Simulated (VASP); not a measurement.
# Mg2Sb: equation of state with PBE

Mg2Sb:

```
CELL_PARAMETERS angstrom
2.81121 1.62305 5.31959
-2.81121 1.62305 5.31959
0.00000 -3.24610 5.31959
ATOMIC_POSITIONS crystal
Sb 0.84872 0.84872 0.84872
Sb 0.15128 0.15128 0.15128
Mg 0.33986 0.00000 0.66014
Mg 0.50000 0.50000 0.50000
Mg 0.00000 0.66014 0.33986
Mg 0.66014 0.33986 0.00000
```

The cell comes from a database or a generator and needn't be the stable form of this composition.

```json
{"Program": "VASP 6.6.1", "Task": "equation of state", "Functional": "PBE", "Potentials or basis": "VASP PAW PBE potentials, release 64 (Sb, Mg)", "Cutoff": "520 eV", "k mesh": "6 × 6 × 6", "Occupations": "fermi-dirac, width 0.05 eV", "Spin": "no spin polarisation", "Further INCAR settings": "ALGO = Normal; EDIFF = 1e-07; NBANDS = 18"}
```

```json
{
  "Equilibrium volume": "24.18 Å³/atom",
  "Bulk modulus at fixed shape and positions": "44 GPa",
  "Pressure derivative of the bulk modulus": "4.1"
}
```

Energy against volume, from the lowest point:
```tsv
volume (Å³/atom)	energy (meV/atom)
22.816	11.60
23.301	4.61
23.786	0.85
24.272	0.00
24.757	1.78
25.243	5.92
25.728	12.21
```

All runs of the series together: 16 min on 1 thread of Intel(R) Xeon(R) Platinum 8175M CPU @ 2.50GHz (Skylake/Cascade Lake), on a shared host.

Caveat: the cell was scaled at fixed shape and fractional positions, which overstates the stiffness of a crystal with free parameters, most of all of layers and chains. The run has no spin-orbit coupling, so splittings on Sb are missing.
